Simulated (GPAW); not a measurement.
# W (Im-3m) in GPAW: notebook

Aim: see how the results for W move with the level of theory and the settings. Levels: PBEsol+D3(BJ), PBEsol+D3(BJ)+ATM, PBEsol+D4. Tasks: relaxation of cell and atoms.

Everything below comes from runs of GPAW 26.7.0. Logs are shortened: lines on timing, memory, paths and dates and some standing lists are left out, and cuts for length are marked. The log counts tension as positive stress, the text compression.

## 1. The crystal as given

The structure is cubic, space group Im-3m (No. 229). Conventional cell: a = 3.165 Å, b = 3.165 Å, c = 3.165 Å, α = 90.00°, β = 90.00°, γ = 90.00°. W (site symmetry m-3m) is surrounded by 8 W at 2.74 Å.

## 2. Relaxation of cell and atoms, PBEsol+D3(BJ)

File run.py:

```python
from ase import Atoms
from ase.calculators.mixing import SumCalculator
from ase.filters import FrechetCellFilter
from ase.io import write
from ase.optimize import BFGS
from dftd3.ase import DFTD3
from gpaw import GPAW, PW, setup_paths

setup_paths.insert(0, '.')

atoms = Atoms(['W'],
              cell=[[-1.582345, 1.582345, 1.582345],
                    [1.582345, -1.582345, 1.582345],
                    [1.582345, 1.582345, -1.582345]],
              scaled_positions=[[0.0, 0.0, 0.0]],
              pbc=True)

calc = GPAW(mode=PW(600),
            xc='PBEsol',
            kpts={'size': (12, 12, 12), 'gamma': True},
            occupations={'name': 'fermi-dirac', 'width': 0.05},
            nbands=16,
            convergence={'density': 1e-05, 'forces': 0.0001},
            maxiter=150,
            txt='gpaw.txt')
atoms.calc = SumCalculator([calc, DFTD3(method='pbesol', damping='d3bj')])
opt = BFGS(FrechetCellFilter(atoms), trajectory='relax.traj', logfile='-')
done = opt.run(fmax=0.02, steps=60)
calc.write('gs.gpw')
write('result.traj', atoms)
print('Converged:', done)
print('Cell:', atoms.cell.cellpar().round(4))
print('Volume:', round(atoms.get_volume(), 4))
print(atoms.get_scaled_positions().round(5))
```

Potentials or basis: PAW data sets generated in the run's folder for this functional, pw.

On the command line:

```
gpaw-setup -f PBEsol W
OMP_NUM_THREADS=1 python run.py
```

gpaw.txt:

```text
__  _  _
 | _ |_)|_||  |
 |__||  | ||/\| - 26.7.0

Input parameters:
  mode=PW(ecut=600.0),
  convergence={'density': 1e-05, 'forces': 0.0001},
  kpts=MonkhorstPack(size=(12, 12, 12), gamma=True),
  maxiter=150,
  nbands=16,
  occupations=Occupations(name='fermi-dirac', width=0.05),
  xc=XC(name='PBEsol')

Diagonalizing LCAO Hamiltonian
Converting LCAO to pw mode

       W

Atoms  # Å, Bohr magnetons
|   | symbol |        x |        y |        z |    initial magnetic moments |
|---|--------|----------|----------|----------|-----------------------------|
| 0 |      W | 0.000000 | 0.000000 | 0.000000 | ( 0.0000,  0.0000,  0.0000) |

Unit cell  # Å
| periodic |         x |         y |         z |  lengths |     angles |
|----------|-----------|-----------|-----------|----------|------------|
|      yes | -1.582345 |  1.582345 |  1.582345 | 2.740702 | 109.471221 |
|      yes |  1.582345 | -1.582345 |  1.582345 | 2.740702 | 109.471221 |
|      yes |  1.582345 |  1.582345 | -1.582345 | 2.740702 | 109.471221 |
[... 163 lines left out ...]
SCF iterations
|iter     | |      energy | eigst |  dens |force |
|---------|-|-------------|-------|-------|------|
|iter:   1| |  -12.665651 | -0.15 |       |      |
|iter:   2| |  -12.625067 | -3.31 | -1.22 |      |
|iter:   3| |  -12.416386 | -2.19 | -1.25 |      |
|iter:   4| |  -12.417737 | -3.88 | -1.96 |      |
|iter:   5| |  -12.418437c| -5.01 | -2.35 |      |
|iter:   6| |  -12.418433c| -6.85 | -3.83 |      |
|iter:   7| |  -12.418434c| -8.46c| -4.22 |      |
|iter:   8| |  -12.418434c| -8.39c| -5.14c|      |
|iter:   9| |  -12.418434c| -9.80c| -5.91c|-23.91c|

Converged in 9 steps
Energy contributions relative to reference atoms: (reference = -438642.771174)

Energy contributions:
  Kinetic:           4.944168
  Coulomb:          -6.730807
  Zero:             -0.031263
  External:          0.000000
  Xc:              -10.598078
  Entropy:          -0.004908
  Spinorbit:         0.000000
  ----------------------------
  Free energy:     -12.420888
  Extrapolated:    -12.418434
[... 27 lines left out ...]
Stress tensor  # eV/Ang^3
|         x |         y |         z |
|-----------|-----------|-----------|
|  0.020491 | -0.000000 | -0.000000 |
| -0.000000 |  0.020491 |  0.000000 |
| -0.000000 |  0.000000 |  0.020491 |

Forces  # eV/Ang
|        x |        y |        z |
|----------|----------|----------|
| -0.00000 | -0.00000 | -0.00000 |  # W    0

Interpolating wave functions to new cell

       W

Atoms  # Å, Bohr magnetons
|   | symbol |         x |         y |         z |    initial magnetic moments |
|---|--------|-----------|-----------|-----------|-----------------------------|
| 0 |      W | -0.000000 | -0.000000 | -0.000000 | ( 0.0000,  0.0000,  0.0000) |

Unit cell  # Å
| periodic |         x |         y |         z |  lengths |     angles |
|----------|-----------|-----------|-----------|----------|------------|
|      yes | -1.558343 |  1.558343 |  1.558343 | 2.699130 | 109.471221 |
|      yes |  1.558343 | -1.558343 |  1.558343 | 2.699130 | 109.471221 |
|      yes |  1.558343 |  1.558343 | -1.558343 | 2.699130 | 109.471221 |
[... 163 lines left out ...]
SCF iterations
|iter     | |      energy | eigst |  dens |force |
|---------|-|-------------|-------|-------|------|
|iter:   1| |  -12.442313 | -0.91 |       |      |
|iter:   2| |  -12.434187 | -4.18 | -1.69 |      |
|iter:   3| |  -12.398120 | -3.05 | -1.73 |      |
|iter:   4| |  -12.399353 | -4.88 | -2.68 |      |
|iter:   5| |  -12.399968c| -6.04 | -2.95 |      |
|iter:   6| |  -12.399969c| -8.10c| -4.17 |      |
|iter:   7| |  -12.399969c| -7.59c| -4.55 |      |
|iter:   8| |  -12.399969c| -9.26c| -6.08c|      |
|iter:   9| |  -12.399969c|-10.07c| -6.43c|-24.69c|

Converged in 9 steps
Energy contributions relative to reference atoms: (reference = -438642.771174)

Energy contributions:
  Kinetic:          12.064469
  Coulomb:         -12.714187
  Zero:             -0.035536
  External:          0.000000
  Xc:              -11.712065
  Entropy:          -0.005299
  Spinorbit:         0.000000
  ----------------------------
  Free energy:     -12.402619
  Extrapolated:    -12.399969
[... 27 lines left out ...]
Stress tensor  # eV/Ang^3
|         x |         y |         z |
|-----------|-----------|-----------|
| -0.074963 |  0.000000 |  0.000000 |
|  0.000000 | -0.074963 |  0.000000 |
|  0.000000 |  0.000000 | -0.074963 |

Forces  # eV/Ang
|       x |       y |       z |
|---------|---------|---------|
| 0.00000 | 0.00000 | 0.00000 |  # W    0

Interpolating wave functions to new cell

       W

Atoms  # Å, Bohr magnetons
|   | symbol |         x |         y |         z |    initial magnetic moments |
|---|--------|-----------|-----------|-----------|-----------------------------|
| 0 |      W | -0.000000 | -0.000000 | -0.000000 | ( 0.0000,  0.0000,  0.0000) |

Unit cell  # Å
| periodic |         x |         y |         z |  lengths |     angles |
|----------|-----------|-----------|-----------|----------|------------|
|      yes | -1.564275 |  1.564275 |  1.564275 | 2.709403 | 109.471221 |
|      yes |  1.564275 | -1.564275 |  1.564275 | 2.709403 | 109.471221 |
|      yes |  1.564275 |  1.564275 | -1.564275 | 2.709403 | 109.471221 |
[... 163 lines left out ...]
SCF iterations
|iter     | |      energy | eigst |  dens |force |
|---------|-|-------------|-------|-------|------|
|iter:   1| |  -12.413348 | -2.03 |       |      |
|iter:   2| |  -12.412849 | -5.29 | -2.30 |      |
|iter:   3| |  -12.410700c| -4.29 | -2.34 |      |
|iter:   4| |  -12.410776c| -6.05 | -3.28 |      |
|iter:   5| |  -12.410815c| -7.26 | -3.56 |      |
|iter:   6| |  -12.410815c| -8.25c| -4.79 |      |
|iter:   7| |  -12.410815c| -8.67c| -5.17c|      |
|iter:   8| |  -12.410815c|-10.13c| -6.62c|-25.41c|

Converged in 8 steps
Energy contributions relative to reference atoms: (reference = -438642.771174)

Energy contributions:
  Kinetic:          10.243198
  Coulomb:         -11.188093
  Zero:             -0.034312
  External:          0.000000
  Xc:              -11.428972
  Entropy:          -0.005271
  Spinorbit:         0.000000
  ----------------------------
  Free energy:     -12.413450
  Extrapolated:    -12.410815
[... 27 lines left out ...]
Stress tensor  # eV/Ang^3
|         x |         y |         z |
|-----------|-----------|-----------|
| -0.049702 | -0.000000 | -0.000000 |
| -0.000000 | -0.049702 |  0.000000 |
| -0.000000 |  0.000000 | -0.049702 |

Forces  # eV/Ang
|       x |       y |       z |
|---------|---------|---------|
| 0.00000 | 0.00000 | 0.00000 |  # W    0

# Writing to gs.gpw (mode='')
```

Wall time 25 s (1 thread of Arm Neoverse V2, shared host); peak memory 0.17 GiB.

What came out:

| Property | Result |
| --- | --- |
| Free energy | -13.1826 eV |
| Relaxed volume | 15.31 Å³/atom |
| Relaxed cell | a = 2.709 Å, b = 2.709 Å, c = 2.709 Å, α = 109.47°, β = 109.47°, γ = 109.47° |
| Space group after relaxing (to 0.05 Å) | Im-3m (No. 229) |
| Energy gained by relaxing | 18.6 meV/atom |
| Ionic steps | 3 |
| Pressure after relaxing | -0.1 GPa |
| Band gap on the k mesh | none (metal or under the smearing width) |
| Dispersion energy per atom | -0.769 eV |

Step by step:
| step | energy change (eV) | largest force (eV/Å) | pressure (GPa) | volume (Å³) |
| --- | --- | --- | --- | --- |
| 1 | 0.0000 | 0.0000 | -10.82 | 15.85 |
| 2 | -0.0166 | 0.0000 | 3.75 | 15.14 |
| 3 | -0.0186 | 0.0000 | -0.11 | 15.31 |

Final structure:
```xyz
1
Lattice="-1.5643 1.5643 1.5643 1.5643 -1.5643 1.5643 1.5643 1.5643 -1.5643" Properties=species:S:1:pos:R:3 pbc="T T T"
W     0.0000    0.0000    0.0000
```

Caveat: the real-space grid changes only in steps as the cell moves; pairwise dispersion overbinds metals, which lowers pressure and volume. The run has no spin-orbit coupling, so splittings on W are missing.

(Continued in part 2 of 2.)
